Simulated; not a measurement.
# K2SiF6: the band gap up the ladder of functionals

One table from this session's results is given with a row withheld; the runs are named, their logs left out.

Program: an electronic-structure code. PAW datasets, plane waves. Spin-unpolarised throughout; all numbers are computed.

**Starting point**

The cell was relaxed beforehand with r2SCAN.

It is cubic, Fm-3m (No. 225); conventional cell a = 8.037 Å, 14.42 Å³ an atom. Near K stand 12 F at 2.86 Å; near Si stand 6 F at 1.70 Å; near F stand 1 Si at 1.70 Å.

As a file:

```cif
data_structure
_symmetry_space_group_name_H-M 'Fm-3m'
_symmetry_Int_Tables_number 225
_cell_length_a 8.0373
_cell_length_b 8.0373
_cell_length_c 8.0373
_cell_angle_alpha 90.000
_cell_angle_beta 90.000
_cell_angle_gamma 90.000
_cell_volume 519.19
loop_
_atom_site_label
_atom_site_type_symbol
_atom_site_symmetry_multiplicity
_atom_site_Wyckoff_symbol
_atom_site_fract_x
_atom_site_fract_y
_atom_site_fract_z
_atom_site_occupancy
K1 K 8 c 0.25000 0.75000 0.75000 1
Si1 Si 4 a 0.00000 0.00000 0.00000 1
F1 F 24 e 0.21099 0.00000 0.00000 1
```

Set-up of the first run:

File input.yaml:

```yaml
crystal:
  lattice:
    - [0.0, 4.0186300156, 4.0186300156]
    - [4.0186300156, 0.0, 4.0186300156]
    - [4.0186300156, 4.0186300156, 0.0]
  atoms:
    - { symbol: K, position: [0.25, 0.25, 0.25] }
    - { symbol: K, position: [0.75, 0.75, 0.75] }
    - { symbol: Si, position: [0.0, 0.0, 0.0] }
    - { symbol: F, position: [0.7890103017, 0.2109896983, 0.2109896983] }
    - { symbol: F, position: [0.2109896983, 0.7890103017, 0.2109896983] }
    - { symbol: F, position: [0.2109896983, 0.7890103017, 0.7890103017] }
    - { symbol: F, position: [0.7890103017, 0.2109896983, 0.7890103017] }
    - { symbol: F, position: [0.2109896983, 0.2109896983, 0.7890103017] }
    - { symbol: F, position: [0.7890103017, 0.7890103017, 0.2109896983] }
kpoints:
  mp_grid: { grid: [6, 6, 6] }
  band_path:
    path:
      - [[0.0, 0.0, 0.0], [0.5, 3.011351605805e-35, 0.5], [0.625, 0.25, 0.625]]
      - [[0.375, 0.375, 0.75], [0.0, 0.0, 0.0], [0.5, 0.5, 0.5], [0.5, 0.25, 0.75], [0.5, 3.011351605805e-35, 0.5]]
    npoints: 10
hamiltonian:
  xc: pbe
scf:
  occupations: { method: fermi_dirac, width: 0.02 }
  n_extra_bands: 6
output:
  forces: true
  stress: true
  eigenvalues: true
```

Started as:

```
$ dft run input.yaml --threads 2 --pin off --max-ram 29491MiB --backend cpu --events-out ev --progress --plain --runs-dir out
```

Steps of the session up to this table: PBE bands along the symmetry lines; r2SCAN; Single point with HSE06; Single point with PBE0.

One table of the session follows, with a row left open; its other results are not shown here.

| level | gap (eV) |
| --- | --- |
| PBE | 7.67 |
| r2SCAN | 8.60 |
| HSE06 | ? |
| PBE0 | 10.70 |

Q: Estimate the row for HSE06 from the others.

As computed: gap (eV): 9.92. In the column «gap (eV)» it lies between r2SCAN (8.60) and PBE0 (10.70).

Meshes: PBE 6×6×6, r2SCAN 6×6×6, HSE06 4×4×4, PBE0 4×4×4

In words: The gap runs from 7.67 eV (PBE) to 10.70 eV (PBE0). PBE reaches 77 % of the HSE06 value, and r2SCAN 87 %. PBE0 lies 0.78 eV above HSE06, which differs from it by screening the long-range exchange.

Caveats from the session: Warnings in the runs' records: stress scf threshold loose, stress exchange threshold loose.

Wall time of the runs with 9 atoms in the input: PBE band structure, 6.3 s on 2 threads; r2SCAN single point, 6.7 s on 2 threads; HSE06 single point, 73 s on one NVIDIA H100 GPU, with 2 threads; PBE0 single point, 81 s on one NVIDIA H100 GPU, with 2 threads. They ran on 2 threads of AMD EPYC 7R13 (Zen 3), plus one NVIDIA H100 GPU for 2 of the runs. This isn't a like-for-like benchmark. The hosts were shared with other jobs. The program was a development build.
